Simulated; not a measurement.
Crystal: Ga.

```xyz
4
Lattice="2.2615 -3.8305 0.0000 2.2615 3.8305 0.0000 0.0000 0.0000 4.5240" Properties=species:S:1:pos:R:3 pbc="T T T"
Ga    2.2615    1.1867    1.8956
Ga    2.2615    2.6438    4.1576
Ga    2.2615   -1.1867    2.6284
Ga    2.2615   -2.6438    0.3664
```

Program: an electronic-structure code. Alike in all runs: task band structure; potentials or basis all-electron LAPW, scalar-relativistic; no spin polarisation; cell as given; k mesh 7 × 7 × 6; smearing fermi-dirac 0.05 eV; basis error allowed 0.002 eV/atom.

Order these runs on this cell by their pressure, lowest first.
A. level LDA; cutoff (eV) 288
B. level PBE; cutoff (eV) 287
C. level r2SCAN; cutoff (eV) 287

A (-3.6 GPa), C (-1.3 GPa), B (1.9 GPa).

Time and hardware: 3 timed runs behind this (inputs of 4 atoms) took 39 to 46 s of wall time each, on 2 threads of Arm Neoverse V1. The hosts were shared, so the times are rough. The program was a development build.
